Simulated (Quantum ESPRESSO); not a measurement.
Runs of Quantum ESPRESSO 7.5 on WO3. The structure is cubic, space group Pm-3m (No. 221). The conventional cell has a = 3.806 Å, b = 3.806 Å, c = 3.806 Å, α = 90.00°, β = 90.00°, γ = 90.00°. W (site symmetry m-3m) is surrounded by 6 O at 1.90 Å. O (site symmetry 4/mmm) is surrounded by 2 W at 1.90 Å. The cell comes from a database or a generator and needn't be the stable form of this composition.

```tsv
task	level	potentials or basis	form of the LDA correlation	gap on the mesh (eV)	pressure (GPa)	V0 of scaled cells (Å³/atom)	B0 (GPa)
equation of state	PBEsol	GBRV 1.5 PBEsol	-	-	-	13.82	(b)
band structure	PBEsol	GBRV 1.5 PBEsol	-	0.65	0.5	-	-
equation of state	LDA	GBRV 1.5 LDA	PZ81	-	-	13.59	(a)
band structure	LDA	GBRV 1.5 LDA	PZ81	0.60	-3.8	-	-
single point	PBEsol	GBRV 1.5 PBEsol	-	0.65	0.5	-	-
```

Alike in all rows: no spin polarisation; cell as given; k mesh 7 × 7 × 7; cutoff (eV) 762; smearing fermi-dirac 0.05 eV.

Q: Estimate the missing entries.

A: (a) 260; (b) 248.

Caveats: spin-orbit coupling is left out, which moves the levels of the heavy elements (some runs); an odd mesh through Γ misses points on the zone boundary, where band edges often lie (some runs).

A k mesh can miss the band edges, and the runs leave out spin-orbit coupling on W.

Wall time of the runs with 4 atoms in the input: PBEsol single point, 34 s; PBEsol band structure, 60 s; LDA band structure, 64 s; LDA equation of state, 3.2 min; PBEsol equation of state, 3.3 min. They ran on 2 MPI ranks of Intel Xeon Platinum 8259CL (Skylake/Cascade Lake). This isn't a like-for-like benchmark. The hosts were shared with other jobs, which can slow a run.
